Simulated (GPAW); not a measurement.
# GaAs (F-43m) in GPAW: notebook

One crystal, GaAs, is run at these levels: PBE, TASK; tasks: equation of state.

Program: GPAW 26.7.0. These are calculated values, not measurements. Logs are shortened: lines on timing, memory, paths and dates and some standing lists are left out, and cuts for length are marked. The log counts tension as positive stress, the text compression.

## Step 1: Starting point

The structure is cubic, space group F-43m (No. 216). Conventional cell: a = 5.654 Å, b = 5.654 Å, c = 5.654 Å, α = 90.00°, β = 90.00°, γ = 90.00°. As (site symmetry -43m) is surrounded by 4 Ga at 2.45 Å. Around Ga (site symmetry -43m) lie 4 As at 2.45 Å.

## Step 2: Equation of state, PBE

Contents of run.py:

```python
from ase.eos import EquationOfState
from ase.io import Trajectory, read
from ase.units import GPa
from gpaw import GPAW

atoms = read('POSCAR')

traj = Trajectory('eos.traj', 'w')
volumes, energies = [], []
for x in [0.94, 0.96, 0.98, 1.0, 1.02, 1.04, 1.06]:
    a = atoms.copy()
    a.set_cell(atoms.cell * x**(1 / 3), scale_atoms=True)
    calc = GPAW(mode='fd',
                h=0.16,
                xc='PBE',
                kpts={'size': (8, 8, 8), 'gamma': True},
                occupations={'name': 'fermi-dirac', 'width': 0.05},
                nbands=11,
                convergence={'density': 1e-05, 'energy': 1e-05},
                maxiter=150,
                txt=f'eos-{x:.2f}.txt')
    a.calc = calc
    energies.append(a.get_potential_energy(force_consistent=True))
    volumes.append(a.get_volume())
    calc.write(f'eos-{x:.2f}.gpw')
    traj.write(a)
    print(f'{x:.2f} {volumes[-1]:10.4f} A^3 {energies[-1]:14.6f} eV', flush=True)

v0, e0, B = EquationOfState(volumes, energies, eos='birchmurnaghan').fit()
print(f'V0 = {v0:.4f} A^3, E0 = {e0:.6f} eV, B0 = {B / GPa:.2f} GPa')
```

Contents of POSCAR:

```
GaAs
1.0
    0.0000000000      2.8268500000      2.8268500000
    2.8268500000      0.0000000000      2.8268500000
    2.8268500000      2.8268500000      0.0000000000
As Ga
1 1
Direct
    0.7500000000      0.7500000000      0.7500000000
    0.0000000000      0.0000000000      0.0000000000
```

Potentials or basis: GPAW PAW data sets (gpaw-data 1.2.1), fd.

The run is started by

```bash
> OMP_NUM_THREADS=1 python run.py
```

The log of the run:

```text
__  _  _
 | _ |_)|_||  |
 |__||  | ||/\| - 26.7.0

Input parameters:
  mode=FD(),
  convergence={'density': 1e-05, 'energy': 1e-05},
  h=0.16,
  kpts=MonkhorstPack(size=(8, 8, 8), gamma=True),
  maxiter=150,
  nbands=11,
  occupations=Occupations(name='fermi-dirac', width=0.05),
  xc=XC(name='PBE')

Diagonalizing LCAO Hamiltonian
Converting LCAO to fd mode

                    As

       Ga

Atoms  # Å, Bohr magnetons
|   | symbol |        x |        y |        z |    initial magnetic moments |
|---|--------|----------|----------|----------|-----------------------------|
| 0 |     As | 4.153714 | 4.153714 | 4.153714 | ( 0.0000,  0.0000,  0.0000) |
| 1 |     Ga | 0.000000 | 0.000000 | 0.000000 | ( 0.0000,  0.0000,  0.0000) |

Unit cell  # Å
| periodic |        x |        y |        z |  lengths |    angles |
|----------|----------|----------|----------|----------|-----------|
|      yes | 0.000000 | 2.769143 | 2.769143 | 3.916160 | 60.000000 |
|      yes | 2.769143 | 0.000000 | 2.769143 | 3.916160 | 60.000000 |
|      yes | 2.769143 | 2.769143 | 0.000000 | 3.916160 | 60.000000 |

Number of symmetries: 24
Symmetry operations  # r_c * U_cc + t_c -> r_c
|    | kind |            matrix            |
|----|------|------------------------------|
|  0 |  E   |  1, 0, 0,  0, 1, 0,  0, 0, 1 |
|  1 |  σ   |  1, 0, 0,  0, 0, 1,  0, 1, 0 |
|  2 |  σ   |  1, 0,-1,  0, 1,-1,  0, 0,-1 |
|  3 |  C3  |  1, 0,-1,  0, 0,-1,  0, 1,-1 |
|  4 |  C3  |  1,-1, 0,  0,-1, 1,  0,-1, 0 |
|  5 |  σ   |  1,-1, 0,  0,-1, 0,  0,-1, 1 |
|  6 |  σ   |  0, 1, 0,  1, 0, 0,  0, 0, 1 |
|  7 |  C3  |  0, 1, 0,  0, 0, 1,  1, 0, 0 |
|  8 |  C2  |  0, 1,-1,  1, 0,-1,  0, 0,-1 |
|  9 |  S4  |  0, 1,-1,  0, 0,-1,  1, 0,-1 |
| 10 |  C3  |  0, 0, 1,  1, 0, 0,  0, 1, 0 |
| 11 |  σ   |  0, 0, 1,  0, 1, 0,  1, 0, 0 |
| 12 |  S4  |  0, 0,-1,  1, 0,-1,  0, 1,-1 |
| 13 |  C3  |  0, 0,-1,  0, 1,-1,  1, 0,-1 |
| 14 |  S4  |  0,-1, 1,  1,-1, 0,  0,-1, 0 |
| 15 |  C2  |  0,-1, 1,  0,-1, 0,  1,-1, 0 |
| 16 |  C3  |  0,-1, 0,  1,-1, 0,  0,-1, 1 |
| 17 |  S4  |  0,-1, 0,  0,-1, 1,  1,-1, 0 |
| 18 |  S4  | -1, 1, 0, -1, 0, 1, -1, 0, 0 |
| 19 |  C3  | -1, 1, 0, -1, 0, 0, -1, 0, 1 |
| 20 |  C3  | -1, 0, 1, -1, 1, 0, -1, 0, 0 |
| 21 |  S4  | -1, 0, 1, -1, 0, 0, -1, 1, 0 |
| 22 |  σ   | -1, 0, 0, -1, 1, 0, -1, 0, 1 |
| 23 |  C2  | -1, 0, 0, -1, 0, 1, -1, 1, 0 |

BZ-sampling:
  Number of BZ points: 512
  Number of IBZ points: 29

  Monkhorst-Pack size: [8, 8, 8]
  Monkhorst-Pack shift: [0.0625, 0.0625, 0.0625]

K-points  # in reciprocal-cell coordinates
|     |                                coordinates |     weight |
|-----|--------------------------------------------|------------|
|   0 | (  0.00000000,   0.00000000,   0.00000000) | 0.00195312 |
|   1 | (  0.12500000,   0.12500000,   0.00000000) | 0.01171875 |
|   2 | (  0.12500000,   0.12500000,   0.12500000) | 0.01562500 |
|   3 | (  0.25000000,   0.12500000,   0.12500000) | 0.02343750 |
|   4 | (  0.25000000,   0.25000000,   0.00000000) | 0.01171875 |
|   5 | (  0.25000000,   0.25000000,   0.12500000) | 0.04687500 |
|   6 | (  0.25000000,   0.25000000,   0.25000000) | 0.01562500 |
|   7 | (  0.37500000,   0.25000000,  -0.37500000) | 0.04687500 |
|   8 | (  0.37500000,   0.25000000,   0.12500000) | 0.04687500 |
|   9 | (  0.37500000,   0.25000000,   0.25000000) | 0.04687500 |
| ... |                                            |            |
|  28 | (  0.50000000,   0.50000000,   0.50000000) | 0.00781250 |

Uniform wave function grid shape: (np.int64(20), np.int64(20), np.int64(20))
Spin-components: 1 (collinear spins)
Bands:           11
Projectors:      10
Spin-degeneracy: 2
Datatype:        complex128

Parallelization:
  kpt:    1
  domain: 1
  band:   1

Density:
  Valence electrons: 8.0
  Components: 1
  Grid points: [20 20 20]
  Charge: 0.0  # |e|

Potential:
  Grid points: [20 20 20]

species:
  As:
    name:    Arsenic
    Z:       33.0
    valence: 5
    core:    28
    charge:  0.0  # [|e|]
    compensation charges:
      type: gauss
      rc: 0.33  # [Å]
      lmax: 2
    cutoffs:
      filter: 1.87  # [Å]
      core: 2.96  # [Å]
    projectors
    | kind |    occ | energy [eV] | rcut [Å] |
    |------|--------|-------------|----------|
    |   4s |  2.000 |     -14.487 |    1.058 |
    |   4p |  3.000 |      -5.196 |    1.058 |
    |    s |        |      12.725 |    1.058 |
    |    p |        |      22.016 |    1.058 |
    |    d |        |       0.000 |    1.058 |

    Using partial waves for As as LCAO basis

  Ga:
    name:    Gallium
    Z:       31.0
    valence: 3
    core:    28
    charge:  0.0  # [|e|]
    compensation charges:
      type: gauss
      rc: 0.37  # [Å]
      lmax: 2
    cutoffs:
      filter: 2.06  # [Å]
      core: 4.17  # [Å]
    projectors
    | kind |    occ | energy [eV] | rcut [Å] |
    |------|--------|-------------|----------|
    |   4s |  2.000 |      -8.945 |    1.164 |
    |   4p |  1.000 |      -2.580 |    1.164 |
    |    s |        |      18.266 |    1.164 |
    |    p |        |      24.631 |    1.164 |
    |    d |        |       0.000 |    1.164 |

    Using partial waves for Ga as LCAO basis

Reference energy: -114387.645129  # eV

eigensolver:
  PPCG
  Converge bands: occupied
  niter=2

density mixing:
  MSR1-Mixer
  Pratt-step length: 0.05
  Maximum mixing coefficient: 0.75
  Old densities: 10
  SVD Regularization: 0.005
  Good broyden scale: 1.0
  Trust region scale: 1.0
  Backstep threshold: 4.0
  History deletion threshold: 6.0
  Fourier metric: weight=20.0, sigma=0.015

occupation numbers:
  Fermi-Dirac:
    width: 0.0500  # eV

FastPoissonSolver using
    Stencil: 12*3+1=37 point O(h^6) finite-difference Laplacian
    FFT axes: [np.int64(0), np.int64(1), np.int64(2)]
    FST axes: []

xc functional:
  name: PBE with 2 nearest neighbor stencil
interpolation: tri-quintic # 5. degree polynomial

convergence criteria:
- Maximum integral of absolute [dens]ity change: 1e-05 electrons / valence electron
- Maximum [total energy] change in last 3 cyles: 1e-05 eV / valence electron
- Maximum integral of absolute [eigenst]ate change: 4e-08 eV^2 / valence electron
maximum number of iterations: 150

SCF iterations
|iter     | |      energy | eigst |  dens |
|---------|-|-------------|-------|-------|
|iter:   1| |   -8.183360 | +0.38 |       |
|iter:   2| |   -8.179167 | -1.18 | -0.89 |
|iter:   3| |   -8.098456 | -1.38 | -0.92 |
|iter:   4| |   -8.102061 | -2.69 | -1.56 |
|iter:   5| |   -8.102828 | -3.53 | -2.00 |
|iter:   6| |   -8.102864 | -4.64 | -2.75 |
|iter:   7| |   -8.102868c| -5.54 | -3.37 |
|iter:   8| |   -8.102868c| -6.71 | -4.20 |
|iter:   9| |   -8.102868c| -7.61c| -5.06c|

Converged in 9 steps
Energy contributions relative to reference atoms: (reference = -114387.645129)

Energy contributions:
  Kinetic:          35.928618
  Coulomb:         -31.370212
  Zero:              0.017211
  External:          0.000000
  Xc:              -12.678485
  Entropy:          -0.000000
  Spinorbit:         0.000000
  ----------------------------
  Free energy:      -8.102868
  Extrapolated:     -8.102868

dipole moment: (-10.570468, -10.570468, -10.570468)  # |e|*Ang

Fermi level: 6.147
Eigenvalues  # (at kpt = [0.000, 0.000, 0.000])
| band index |      eig [eV] | occ [0-2] |
|------------|---------------|-----------|
|          0 |        -7.571 |     2.000 |
|          1 |         5.587 |     2.000 |
|          2 |         5.587 |     2.000 |
|          3 |         5.587 |     2.000 |
|          4 |         6.660 |     0.000 |
|          5 |         9.379 |     0.000 |
|          6 |         9.379 |     0.000 |
|          7 |         9.379 |     0.000 |
|          8 |        13.450 |     0.000 |
|          9 |        15.842 |     0.000 |
|         10 |        17.269 |     0.000 |

Gap: 1.072 eV
Transition (v -> c):
  (s=0, k=0, n=3, [0.00, 0.00, 0.00]) -> (s=0, k=0, n=4, [0.00, 0.00, 0.00])
No difference between direct/indirect transitions
# Writing to eos-0.94.gpw (mode='')
```

Wall time 2 min (1 thread of Arm Neoverse V1, shared host); peak memory 0.42 GiB.

Results:

```yaml
Equilibrium_volume: "24.01 Å³/atom (rough: see the caveat)"
Bulk_modulus: 59 GPa (rough)
```

Energy against volume, from the lowest point:
```tsv
volume (Å³/atom)	energy (meV/atom)
21.234	76.86
21.686	51.55
22.138	32.05
22.590	17.70
23.041	7.89
23.493	2.13
23.945	0.00
```

Caveat: the minimum lies near or beyond the end of the volumes run.

## Step 3: Equation of state, TASK

run.py: that of step 2 with these lines changed.

```diff
@@ -3,3 +3,3 @@
 from ase.units import GPa
-from gpaw import GPAW
+from gpaw import GPAW, PW
 
@@ -12,5 +12,4 @@
     a.set_cell(atoms.cell * x**(1 / 3), scale_atoms=True)
-    calc = GPAW(mode='fd',
-                h=0.16,
-                xc='PBE',
+    calc = GPAW(mode=PW(600),
+                xc='MGGA_X_TASK+LDA_C_PW',
                 kpts={'size': (8, 8, 8), 'gamma': True},
@@ -24,5 +23,6 @@
     volumes.append(a.get_volume())
+    p = -a.get_stress()[:3].mean() / GPa
     calc.write(f'eos-{x:.2f}.gpw')
     traj.write(a)
-    print(f'{x:.2f} {volumes[-1]:10.4f} A^3 {energies[-1]:14.6f} eV', flush=True)
+    print(f'{x:.2f} {volumes[-1]:10.4f} A^3 {energies[-1]:14.6f} eV {p:9.3f} GPa', flush=True)
```

POSCAR is that of step 2.

Potentials or basis: GPAW PAW data sets (gpaw-data 1.2.1), pw.

The run is started by

```bash
> OMP_NUM_THREADS=1 python run.py
```

The log of the run:

```text
__  _  _
 | _ |_)|_||  |
 |__||  | ||/\| - 26.7.0

Input parameters:
  mode=PW(ecut=600.0),
  convergence={'density': 1e-05, 'energy': 1e-05},
  kpts=MonkhorstPack(size=(8, 8, 8), gamma=True),
  maxiter=150,
  nbands=11,
  occupations=Occupations(name='fermi-dirac', width=0.05),
  xc=XC(name='MGGA_X_TASK+LDA_C_PW')

Diagonalizing LCAO Hamiltonian
Converting LCAO to pw mode

                    As

       Ga

Atoms  # Å, Bohr magnetons
|   | symbol |        x |        y |        z |    initial magnetic moments |
|---|--------|----------|----------|----------|-----------------------------|
| 0 |     As | 4.153714 | 4.153714 | 4.153714 | ( 0.0000,  0.0000,  0.0000) |
| 1 |     Ga | 0.000000 | 0.000000 | 0.000000 | ( 0.0000,  0.0000,  0.0000) |

Unit cell  # Å
| periodic |        x |        y |        z |  lengths |    angles |
|----------|----------|----------|----------|----------|-----------|
|      yes | 0.000000 | 2.769143 | 2.769143 | 3.916160 | 60.000000 |
|      yes | 2.769143 | 0.000000 | 2.769143 | 3.916160 | 60.000000 |
|      yes | 2.769143 | 2.769143 | 0.000000 | 3.916160 | 60.000000 |

Number of symmetries: 24
Symmetry operations  # r_c * U_cc + t_c -> r_c
|    | kind |            matrix            |
|----|------|------------------------------|
|  0 |  E   |  1, 0, 0,  0, 1, 0,  0, 0, 1 |
|  1 |  σ   |  1, 0, 0,  0, 0, 1,  0, 1, 0 |
|  2 |  σ   |  1, 0,-1,  0, 1,-1,  0, 0,-1 |
|  3 |  C3  |  1, 0,-1,  0, 0,-1,  0, 1,-1 |
|  4 |  C3  |  1,-1, 0,  0,-1, 1,  0,-1, 0 |
|  5 |  σ   |  1,-1, 0,  0,-1, 0,  0,-1, 1 |
|  6 |  σ   |  0, 1, 0,  1, 0, 0,  0, 0, 1 |
|  7 |  C3  |  0, 1, 0,  0, 0, 1,  1, 0, 0 |
|  8 |  C2  |  0, 1,-1,  1, 0,-1,  0, 0,-1 |
|  9 |  S4  |  0, 1,-1,  0, 0,-1,  1, 0,-1 |
| 10 |  C3  |  0, 0, 1,  1, 0, 0,  0, 1, 0 |
| 11 |  σ   |  0, 0, 1,  0, 1, 0,  1, 0, 0 |
| 12 |  S4  |  0, 0,-1,  1, 0,-1,  0, 1,-1 |
| 13 |  C3  |  0, 0,-1,  0, 1,-1,  1, 0,-1 |
| 14 |  S4  |  0,-1, 1,  1,-1, 0,  0,-1, 0 |
| 15 |  C2  |  0,-1, 1,  0,-1, 0,  1,-1, 0 |
| 16 |  C3  |  0,-1, 0,  1,-1, 0,  0,-1, 1 |
| 17 |  S4  |  0,-1, 0,  0,-1, 1,  1,-1, 0 |
| 18 |  S4  | -1, 1, 0, -1, 0, 1, -1, 0, 0 |
| 19 |  C3  | -1, 1, 0, -1, 0, 0, -1, 0, 1 |
| 20 |  C3  | -1, 0, 1, -1, 1, 0, -1, 0, 0 |
| 21 |  S4  | -1, 0, 1, -1, 0, 0, -1, 1, 0 |
| 22 |  σ   | -1, 0, 0, -1, 1, 0, -1, 0, 1 |
| 23 |  C2  | -1, 0, 0, -1, 0, 1, -1, 1, 0 |

BZ-sampling:
  Number of BZ points: 512
  Number of IBZ points: 29

[... 82 lines left out ...]
    |------|--------|-------------|----------|
    |   4s |  2.000 |      -8.945 |    1.164 |
    |   4p |  1.000 |      -2.580 |    1.164 |
    |    s |        |      18.266 |    1.164 |
    |    p |        |      24.631 |    1.164 |
    |    d |        |       0.000 |    1.164 |

    Using partial waves for Ga as LCAO basis

Reference energy: -114387.645129  # eV

eigensolver:
  PPCG
  Converge bands: occupied
  niter=2

density mixing:
  MSR1-Mixer
  Pratt-step length: 0.05
  Maximum mixing coefficient: 0.75
  Old densities: 10
  SVD Regularization: 0.005
  Good broyden scale: 1.0
  Trust region scale: 1.0
  Backstep threshold: 4.0
  History deletion threshold: 6.0
  Fourier metric: weight=20.0, sigma=0.015

occupation numbers:
  Fermi-Dirac:
    width: 0.0500  # eV

poisson solver:
  ecut: 4800.0  # eV

xc functional:
  name: MGGA_X_TASK+LDA_C_PW with 2 nearest neighbor stencil

convergence criteria:
- Maximum integral of absolute [dens]ity change: 1e-05 electrons / valence electron
- Maximum [total energy] change in last 3 cyles: 1e-05 eV / valence electron
- Maximum integral of absolute [eigenst]ate change: 4e-08 eV^2 / valence electron
maximum number of iterations: 150

SCF iterations
|iter     | |      energy | eigst |  dens |
|---------|-|-------------|-------|-------|
|iter:   1| |   12.516790 | -0.43 |       |
|iter:   2| |   16.550394 | -1.29 | -0.94 |
|iter:   3| |-2834.135782 | +2.69 | -0.89 |
|iter:   4| |   18.672691 | +1.90 | +1.00 |
|iter:   5| |   16.349243 | +0.22 | -1.00 |
|iter:   6| |   16.278827 | -1.53 | -1.46 |
|iter:   7| |   16.272831 | -2.44 | -1.73 |
|iter:   8| |   16.272375 | -3.36 | -1.98 |
|iter:   9| |   16.272109 | -4.65 | -2.60 |
|iter:  10| |   16.272077 | -5.42 | -3.18 |
|iter:  11| |   16.272076c| -7.00 | -3.87 |
|iter:  12| |   16.272076c| -7.82c| -4.20 |
|iter:  13| |   16.272076c| -7.62c| -4.51 |
|iter:  14| |   16.272076c| -7.73c| -4.74 |
|iter:  15| |   16.272076c| -8.56c| -5.30c|

Converged in 15 steps
Energy contributions relative to reference atoms: (reference = -114387.645129)

Energy contributions:
  Kinetic:          36.925996
  Coulomb:         -31.801773
  Zero:              0.079868
  External:          0.000000
  Xc:               11.067984
  Entropy:          -0.000000
  Spinorbit:         0.000000
  ----------------------------
  Free energy:      16.272076
  Extrapolated:     16.272076

dipole moment: (-10.681718, -10.681718, -10.681718)  # |e|*Ang

Fermi level: 6.188
Eigenvalues  # (at kpt = [0.000, 0.000, 0.000])
| band index |      eig [eV] | occ [0-2] |
|------------|---------------|-----------|
|          0 |        -9.173 |     2.000 |
|          1 |         5.254 |     2.000 |
|          2 |         5.254 |     2.000 |
|          3 |         5.254 |     2.000 |
|          4 |         7.488 |     0.000 |
|          5 |         9.785 |     0.000 |
|          6 |         9.785 |     0.000 |
|          7 |         9.785 |     0.000 |
|          8 |        15.669 |     0.000 |
|          9 |        16.710 |     0.000 |
|         10 |        16.710 |     0.000 |

Gap: 2.157 eV
Transition (v -> c):
  (s=0, k=0, n=3, [0.00, 0.00, 0.00]) -> (s=0, k=28, n=4, [0.50, 0.50, 0.50])
Direct/indirect transitions are different
Direct gap: 2.234 eV
Transition at: (s=0, k=0, n=3, [0.00, 0.00, 0.00])

Stress tensor  # eV/Ang^3
|         x |         y |         z |
|-----------|-----------|-----------|
| -0.065193 | -0.000000 | -0.000000 |
| -0.000000 | -0.065193 |  0.000000 |
| -0.000000 |  0.000000 | -0.065193 |

# Writing to eos-0.94.gpw (mode='')
```

eos-0.96.txt:

```text
SCF iterations
|iter     | |      energy | eigst |  dens |
|---------|-|-------------|-------|-------|
|iter:   1| |   12.392561 | -0.44 |       |
|iter:   2| |   16.492135 | -1.28 | -0.94 |
|iter:   3| |-2195.291547 | +2.53 | -0.89 |
|iter:   4| |   18.383317 | +1.88 | +0.94 |
|iter:   5| |   16.294038 | +0.19 | -1.01 |
|iter:   6| |   16.227108 | -1.57 | -1.46 |
[... 42 lines left out ...]

Gap: 2.039 eV
Transition (v -> c):
  (s=0, k=0, n=3, [0.00, 0.00, 0.00]) -> (s=0, k=0, n=4, [0.00, 0.00, 0.00])
No difference between direct/indirect transitions

Stress tensor  # eV/Ang^3
|         x |         y |         z |
|-----------|-----------|-----------|
| -0.051195 |  0.000000 | -0.000000 |
|  0.000000 | -0.051195 | -0.000000 |
| -0.000000 | -0.000000 | -0.051195 |

# Writing to eos-0.96.gpw (mode='')
```

Run time: 5.9 min. Hardware: 1 thread of Arm Neoverse V1, shared host; peak memory 0.6 GiB.

Results:

| Item | Value |
| --- | --- |
| Equilibrium volume | 23.95 Å³/atom (rough: see the caveat) |
| Bulk modulus | 66 GPa (rough) |

Energy against volume, from the lowest point:
```
volume (Å³/atom)  energy (meV/atom)
          21.234              79.08
          21.686              52.82
          22.138              32.54
          22.590              17.65
          23.041               7.59
          23.493               1.83
          23.945               0.00
```

Caveat: the minimum lies near or beyond the end of the volumes run; the PAW data sets were made with another functional, which shifts forces and pressure a little.
